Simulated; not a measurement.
The system is Ti2O.

```xyz
3
Lattice="2.9194 0.0000 0.0000 -1.4597 2.5283 0.0000 0.0000 0.0000 4.7130" Properties=species:S:1:pos:R:3 pbc="T T T"
Ti    0.0000    1.6855    3.3993
Ti    1.4597    0.8428    1.3137
O     0.0000    0.0000    0.0000
```

Base run:

| Property | Result |
| --- | --- |
| Program | unnamed code |
| Functional | PBE |
| Potentials or basis | built-in PAW |
| Cutoff | 420 eV (not typed: the program's choice for these potentials) |
| k mesh | 10 × 10 × 6 |
| Occupations | fermi-dirac, width 0.05 eV |
| Spin | no spin polarisation |

Its results: band gap on the k mesh none (metal or under the smearing width); pressure 11.9 GPa; largest force 1.108 eV/Å.

The run is repeated on the same cell with these changes: functional from PBE to RPBE. What comes out?

Band gap on the k mesh none (metal or under the smearing width); pressure 16.7 GPa; largest force 0.987 eV/Å.

RPBE binds less tightly than PBE, so the same cell stands under more pressure.

Caveats: semilocal functionals often make such compounds metallic where correlation or magnetic order opens a gap, which also shifts bond lengths; forces of over 1 eV/Å show positions far from the minimum, so gaps and moduli don't describe the material at rest (some runs); the PAW data sets come from PBE, with cores solved anew for the run's functional, which leaves a small shift of forces and pressure (some runs).

Wall time of the runs with 3 atoms in the input: PBE band structure, 0.95 s; RPBE band structure, 0.95 s. They ran on 2 threads of AMD EPYC 9R45 (Zen 5). Launch command: `dft run input.yaml --threads 2 --pin off --max-ram 5632MiB --backend cpu --events-out ev --progress --plain --runs-dir out`. The times give a sense of scale, and aren't a controlled comparison. The hosts were shared with other jobs. The program was a development build.
